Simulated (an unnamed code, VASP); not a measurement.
## PtS2: VASP and the unnamed code over several settings

```
Pt S
1.0
     3.54320    0.00000    0.00000
    -1.77160    3.06850    0.00000
     0.00000    0.00000    5.03880
Pt S
1 2
Direct
  0.00000 0.00000 0.00000
  0.66667 0.33333 0.77300
  0.33333 0.66667 0.22700
```

Single points on this cell with VASP 6.6.1 and the unnamed code. Each row is one pair of runs. Alike in all rows: spin: off; k mesh: 9 × 9 × 5; VASP's potentials, cutoff: VASP PAW PBE potentials, release 64 (Pt, S), 520 eV; the unnamed code's potentials, cutoff: unnamed-code PAW, 420 eV.

```tsv
level	smearing	gap on the k mesh at the Fermi level (eV), VASP	gap on the k mesh at the Fermi level (eV), the unnamed code	least direct gap on the mesh (eV), VASP	least direct gap on the mesh (eV), the unnamed code	pressure (GPa), VASP	pressure (GPa), the unnamed code
PBE	fermi-dirac, width 0.05 eV	1.03	1.02	1.08	1.07	11.1	11.6
PBE	gaussian, width 0.012 eV	1.03	1.02	1.08	1.07	11.1	11.6
PBE	gaussian, width 0.021 eV	1.03	1.02	1.08	1.07	11.1	11.6
PBE	gaussian, width 0.011 eV	1.03	1.02	1.08	1.07	11.1	11.6
PBE	gaussian, width 0.03 eV	1.03	1.02	1.08	1.07	11.1	11.6
PBE	gaussian, width 0.015 eV	?	1.02	?	1.07	?	11.6
PBE	gaussian, width 0.027 eV	1.03	1.02	1.08	1.07	11.1	11.6
PBE	gaussian, width 0.02 eV	1.03	1.02	1.08	1.07	11.1	11.6
```

Question: Fill in what VASP gave in row 6.

Answer: gap on the k mesh at the Fermi level (eV): 1.03; least direct gap on the mesh (eV): 1.08; pressure (GPa): 11.1.

Caveats: spin-orbit coupling is left out, which moves the levels of the heavy elements (some rows); forces of over 1 eV/Å show positions far from the minimum, so gaps and moduli don't describe the material at rest (some rows); an odd mesh through Γ misses points on the zone boundary, where band edges often lie (VASP); odd divisions of the mesh miss points on the zone boundary, where band edges often lie, so the gap on the mesh can be too wide (unnamed code).

Wall times: PBE single point in the unnamed code (8 runs), 0.66 to 2.3 s each on 1 to 2 threads. They ran on various AMD EPYC, Arm Neoverse and Intel Xeon processors. The hosts were shared with other jobs. The unnamed code was a development build.
